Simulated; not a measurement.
ZrNi: do energies and stresses tell the same story?

Method: DFT PBEsol, scalar-relativistic, plane waves, PAW.

Cutoff 420 eV; k points 14×14×10 on the computed 4-atom cell (Γ-centred); Gaussian smearing, width 0.10 eV; no spin polarisation.

Relaxed cell: Cmcm, a = 3.254 Å, b = 9.877 Å, c = 4.021 Å, α = 90.00°, β = 90.00°, γ = 90.00°, 4 atoms in the primitive cell. Whether it is the stable form of this composition wasn't checked.

Energies at zero smearing and pressures from the stress tensor, at volumes with shape and atoms relaxed:
| V (Å³/atom) | E − E(first) (meV/atom) | P (GPa) |
| --- | --- | --- |
| 14.216 | 0.00 | 24.58 |
| 14.701 | -62.97 | 17.13 |
| 15.186 | -104.71 | 10.57 |
| 15.670 | -127.92 | 4.90 |
| 16.155 | -135.15 | 0.00 |
| 16.640 | -128.63 | -4.20 |
| 17.124 | -110.38 | -7.78 |

Task: Check P = −dE/dV between neighbouring volumes, and get the bulk modulus from the pressures alone.

Result: With 1 eV/Å³ = 160.2 GPa:
| middle V (Å³/atom) | −ΔE/ΔV (GPa) | mean P (GPa) |
| --- | --- | --- |
| 14.459 | 20.818 | 20.852 |
| 14.943 | 13.798 | 13.848 |
| 15.428 | 7.674 | 7.735 |
| 15.913 | 2.389 | 2.451 |
| 16.397 | -2.154 | -2.102 |
| 16.882 | -6.034 | -5.990 |

The two differ by 0.06 GPa at most. The mean of two end pressures misses the average over a step by about ΔV² P″/12, up to 0.08 GPa here; with that taken off 0.05 GPa remains. The stress is the derivative of the free energy, not of the energy at zero smearing, and with free energies 0.01 GPa remains. Around V = 16.155 Å³/atom, the two neighbours give B = −V ΔP/ΔV = 16.155 × 9.11 / 0.969 = 151.8 GPa, against B0 = 151.1 GPa from the Birch–Murnaghan fit of the energies.

A ferromagnetic start lost its moments in a first run, so spin was left out; other magnetic orders weren't tried.

Wall times with 4 atoms in the input, where recorded: PBEsol fixed-volume relaxation (2 runs), 3.3 to 8.2 min each; PBEsol single point, 6 min. They ran on one thread of Arm Neoverse V1 or Intel Xeon at 2.5 GHz (Skylake/Cascade Lake). Launch command: `dft run input.yaml --threads 1 --pin off --max-ram 2560MiB --backend cpu --events-out ev --progress --plain --runs-dir out`. This isn't a like-for-like benchmark. The hosts were shared with other jobs. The program was a development build.
